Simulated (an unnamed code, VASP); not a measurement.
# Si62Sb (Sb-vacancy pair (E centre) in Si): VASP beside the unnamed code, part 2 of 2

Wanted: the spread between two codes on one cell, functional and k mesh. The cell is taken from a series of runs on this material, whose earlier steps may have relaxed, scaled, displaced or heated it; both programs get it as it stands.

VASP 6.6.1 and the unnamed code.

So far: The starting structure; the unnamed code: single point, HSE06.

In doubt: the hybrid run may have settled on a false gap or state (step 2), so the values of those runs are not to be relied on; a hybrid run on one k-point (step 2), which bears on gaps, levels and energies.

### 3. VASP: single point, HSE06

Level of this step: HSE06, spin-polarised from a ferrimagnetic start; plane waves and PAW (Si, Sb) (VASP).

The same cell, functional, mesh and smearing now go to VASP, with its own data sets.

Lines of VASP's logs that name or quote its potential files are left out.

The run reads the wave functions of an earlier VASP run, which isn't shown here.

Input file INCAR:

```
SYSTEM = Si62Sb
PREC = Accurate
ENCUT = 400
EDIFF = 1E-06
NELM = 100
ISMEAR = -1
SIGMA = 0.01
LREAL = Auto
ALGO = Normal
LHFCALC = .TRUE.
AEXX = 0.25
GGA = PE
HFSCREEN = 0.208
LASPH = .TRUE.
NBANDS = 170
ISPIN = 2
MAGMOM = 0.01 0.01 -0.01 0.04 0.04 -0.04 0 0 0 0 0 0 0.02 -0 0 0 0 0 0 0 0.02 -0 -0.01 -0.01 -0.17 -0.02 0 0 -0.01 0 0 0 0 -0 0 0 -0 -0 0.02 0.2 0.01 0.02 -0 0.01 0 0.01 0.19 0.02 0.01 0.02 0.01 -0 0 0.01 0 0 -0 0 0 0 0 0 0.02
PRECFOCK = Fast
LORBIT = 11
LWAVE = .FALSE.
LCHARG = .FALSE.
ISIF = 2
NUPDOWN = 1
```

Input file POSCAR:

```
Si62Sb
1.0
   10.9395664856      0.0000000000      0.0000000000
    0.0000000000     10.9395664856      0.0000000000
    0.0000000000      0.0000000000     10.9395664856
Si Sb
62 1
Direct
    0.0010082401      0.0011309801      0.2499638045
    0.0010541088      0.2499288668      0.0011803510
    0.2498711478      0.0011019047      0.0010656636
    0.1241612306      0.1240308191      0.3795563700
    0.1241984534      0.3794141740      0.1242283297
    0.3795363764      0.1240017242      0.1241341376
    0.0004375615      0.0005022390      0.7504600540
    0.9998775051      0.2508639944      0.5017041094
    0.2507818564      0.9997139257      0.5018542512
    0.2506486539      0.2505456258      0.7497650686
    0.1257344633      0.1258391610      0.8752027453
    0.1283415315      0.3760649620      0.6227797920
    0.3761639838      0.1275997799      0.6233792846
    0.3753235714      0.3753875554      0.8753516204
    0.9998138435      0.5016921560      0.2508326809
    0.0003934388      0.7503934967      0.0004845487
    0.2507315433      0.5017310054      0.9998083897
    0.2505016993      0.7499618603      0.2505082730
    0.1279949853      0.6231570268      0.3759914706
    0.1256458567      0.8752808474      0.1257375381
    0.3759704161      0.6233382836      0.1277874884
    0.3753390722      0.8753277579      0.3754165353
    0.0013184523      0.5003601464      0.7495549833
    0.0011837363      0.7495997061      0.5004866001
    0.2568308806      0.4947907991      0.4941066659
    0.2508974618      0.7497179413      0.7497698540
    0.1255535342      0.6257967644      0.8745426191
    0.1255282911      0.8744816859      0.6258976982
    0.3750006948      0.6229351885      0.6228851449
    0.3755686332      0.8755257819      0.8756452868
    0.5017754247      0.9997677152      0.2508989212
    0.5016746889      0.2508882281      0.9999147645
    0.7503903336      0.0005104364      0.0005311108
    0.7495716196      0.2506288285      0.2507528192
    0.6230833579      0.1278122009      0.3763023294
    0.6227122239      0.3761761452      0.1283169286
    0.8750563967      0.1258680433      0.1258862584
    0.8752885317      0.3753788576      0.3753916989
    0.5004883927      0.0010970675      0.7499057135
    0.4938033844      0.2560351775      0.4942644493
    0.7497853302      0.0011743521      0.5005082705
    0.7495410032      0.2510443829      0.7495961678
    0.6258434534      0.1256754746      0.8746316666
    0.6223954532      0.3746918717      0.6225137027
    0.8745793411      0.1256766662      0.6258800724
    0.8755216389      0.3754985776      0.8755508179
    0.4937081953      0.4947673651      0.2565976911
    0.5004557794      0.7497186015      0.0011639444
    0.7495536450      0.5003809867      0.0013637738
    0.7496487776      0.7496550621      0.2510041099
    0.6226295400      0.6227962293      0.3749349163
    0.6258410325      0.8745130891      0.1256268227
    0.8745161419      0.6257833127      0.1256670809
    0.8755868634      0.8754880768      0.3756046106
    0.5001555469      0.5000915546      0.7497393940
    0.5002221060      0.7498950160      0.5002540099
    0.7495630939      0.5000469181      0.5001467653
    0.7502934808      0.7501862260      0.7503048544
    0.6249475270      0.6248628475      0.8754485475
    0.6250543687      0.8754578019      0.6250724113
    0.8753681162      0.6247887580      0.6249135442
    0.8753114454      0.8753388757      0.8753771775
    0.2829681296      0.2824654249      0.2828381457
```

Input file KPOINTS:

```
Automatic mesh
0
Gamma
1 1 1
0 0 0
```

The projector-augmented-wave data sets are Si and Sb (PBE family, release 64).

On the command line:

```bash
$ export OMP_NUM_THREADS=3
$ mpirun -np 1 vasp_gam
```

Numbers of over 12 decimals in the logs are rounded to 6 here.

Output:

```text
[banner, memory and clock lines left out]
running    1 mpi-ranks, on    1 nodes
[...]
Offloading initialized ...    1 GPUs detected
[...]
LDA part: xc-table for (Slater+PW92), standard interpolation
 found WAVECAR, reading the header
 POSCAR, INCAR and KPOINTS ok, starting setup
[...]
reading WAVECAR
 the WAVECAR file was read successfully
 initial charge from wavefunction
 entering main loop
       N       E                     dE             d eps       ncg     rms          rms(c)
DAV:   1    -0.384837965591E+03   -0.38484E+03   -0.13799E+01   680   0.788E+00    0.237E+01
DAV:   2    -0.384988828162E+03   -0.15086E+00   -0.49607E-01   760   0.132E+00    0.164E+01
DAV:   3    -0.384993973573E+03   -0.51454E-02   -0.75383E-02   782   0.313E-01    0.102E+01
DAV:   4    -0.384993675281E+03    0.29829E-03   -0.23628E-02   756   0.170E-01    0.604E+00
[...]
DAV:  13    -0.384992310262E+03   -0.17001E-05   -0.56599E-07   430   0.152E-03    0.454E-02
DAV:  14    -0.384992311400E+03   -0.11381E-05   -0.23183E-07   412   0.971E-04    0.260E-02
DAV:  15    -0.384992312095E+03   -0.69551E-06   -0.96154E-08   412   0.636E-04
   1 F= -.38499231E+03 E0= -.38499231E+03  d E =-.884864E-11  mag=     1.0000
```

From OUTCAR (step 3):

```text
  FREE ENERGIE OF THE ION-ELECTRON SYSTEM (eV)
  ---------------------------------------------------
  free  energy   TOTEN  =      -384.9923120955 eV

  energy  without entropy=     -384.9923120955  energy(sigma->0) =     -384.99231210

 magnetization (x)
# of ion       s       p       d       tot
------------------------------------------
    1        0.000   0.008   0.000   0.008
    2        0.000   0.008   0.000   0.008
    3       -0.000  -0.005   0.000  -0.006
    4        0.004   0.033   0.000   0.037
    5        0.004   0.034   0.000   0.038
    6       -0.004  -0.033   0.000  -0.037
    7       -0.000   0.001   0.000   0.001
    8        0.000  -0.000   0.000  -0.000
    9       -0.000   0.000   0.000  -0.000
   10       -0.000  -0.000   0.000  -0.000
   11        0.000   0.002   0.000   0.002
   12        0.000   0.004   0.000   0.004
   13        0.001   0.011   0.000   0.012
[...]
--------------------------------------------------
tot          0.080   0.337   0.004   0.422

[... 1 further part left out ...]
```

The run ends at a pressure of -1.54 GPa, with forces up to 0.77 eV/Å.

### 4. Comparison

Known differences besides the potentials themselves: exact exchange at q = 0 is treated differently, which shows on coarse meshes; VASP keeps PBE cores, the unnamed code makes them for the functional; the data sets hold 263 valence electrons in the unnamed code (on its default PAW (the set named soft_2) files) and 253 in VASP; the cutoff is 420 eV in the unnamed code and 400 eV in VASP (PREC = Accurate, projectors in real space); VASP takes a coarser grid for exact exchange (PRECFOCK = Fast); site moments are counted in spheres of each program's own size. Total energies have different zeros and are not compared.

The two programs side by side:

```
                             quantity  unnamed  VASP  difference
total moment, fixed by the input (μB)    1.00   1.00        0.00
                  moment on Si40 (μB)    0.20   0.20        0.00
                  moment on Si47 (μB)    0.20   0.20        0.00
                  moment on Si25 (μB)   -0.17  -0.18        0.00
```

Forces on 7 of the 63 atoms, those with the largest forces and the largest differences (eV/Å; atoms numbered as in POSCAR):

```
atom         unnamed x, y, z            VASP x, y, z
 Si4     0.076, 0.049, 0.117     0.092, 0.064, 0.115
 Si5     0.078, 0.121, 0.048     0.093, 0.118, 0.063
 Si6     0.099, 0.025, 0.025     0.096, 0.042, 0.041
Si25    -0.263, 0.355, 0.381    -0.278, 0.367, 0.393
Si40    0.236, -0.326, 0.368    0.249, -0.342, 0.382
Si47    0.239, 0.353, -0.329    0.252, 0.367, -0.345
Sb63  -0.375, -0.424, -0.427  -0.412, -0.460, -0.463
```

The forces differ by 6.3 meV/Å r.m.s., which is 6.5 % of the r.m.s. force of 0.097 eV/Å (both taken over all components).

### 5. Results

* r.m.s. force difference (single point, HSE06): 6.3 meV/Å

In words: The r.m.s. force difference is 6.3 meV/Å (single point, HSE06), within the 12 meV/Å picked in this series as the mark of a large difference. The data sets hold unlike numbers of valence electrons (263 in the unnamed code and 253 in VASP), so part of the differences may come from the potentials. How closely two codes agree says nothing of how well the functional describes the real material.

[Lines on the potential files, build, host, timing and source positions are cut from VASP's logs without a mark.]

[Logs are printed without paths, hosts, clocks, repeated set-up lines and the standing remarks that a program may print on its own settings, such as how far it seeks lower states.]

[Hosts, paths, dates, database ids (printed as entryN), source tags and the programs' standing remarks are cut or masked in the printed files.]

[VASP runs that did not converge can be left out without a line of their own.]
